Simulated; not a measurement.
Mg3Si: the effect of functional

Mg3Si:

```xyz
4
Lattice="3.1063 0.0000 0.0000 0.0000 4.9021 0.0000 0.0000 0.0000 5.1615" Properties=species:S:1:pos:R:3 pbc="T T T"
Si    1.5531    0.0000    0.8484
Mg    1.5531    2.4510    4.3428
Mg    0.0000    2.4510    1.6851
Mg    0.0000    0.0000    3.4467
```

The cell comes from a database or a generator and needn't be the stable form of this composition.

The cell isn't the ideal one: volume scaled by 0.98.

Alike in all runs:

```yaml
Program: an electronic-structure code
Task: single point
Potentials_or_basis: built-in PAW
k_mesh: 9 × 6 × 5
Occupations: fermi-dirac, width 0.05 eV
Spin: no spin polarisation
```

| functional | cutoff | pressure (GPa) | largest force (eV/Å) |
| --- | --- | --- | --- |
| LDA | 420 eV (not typed: the program's choice for these potentials) | -1.9 | 0.03 |
| r2SCAN | 500 eV (not typed: the program's choice for these potentials) | ? | ? |
| PBE | 420 eV (not typed: the program's choice for these potentials) | 0.9 | 0.03 |

Question: What does the run with functional r2SCAN give?

Answer: Pressure 0.0 GPa; largest force 0.04 eV/Å.

Caveats: the PAW data sets come from PBE, with cores solved anew for the run's functional, which leaves a small shift of forces and pressure (some runs).

Wall time of the runs with 4 atoms in the input: LDA single point, 3.9 s; PBE single point, 4.8 s; r2SCAN single point, 8.9 s. They ran on 2 threads of Arm Neoverse V2. The times give a sense of scale, and aren't a controlled comparison. The hosts were shared, so the times are rough. The program was a development build.
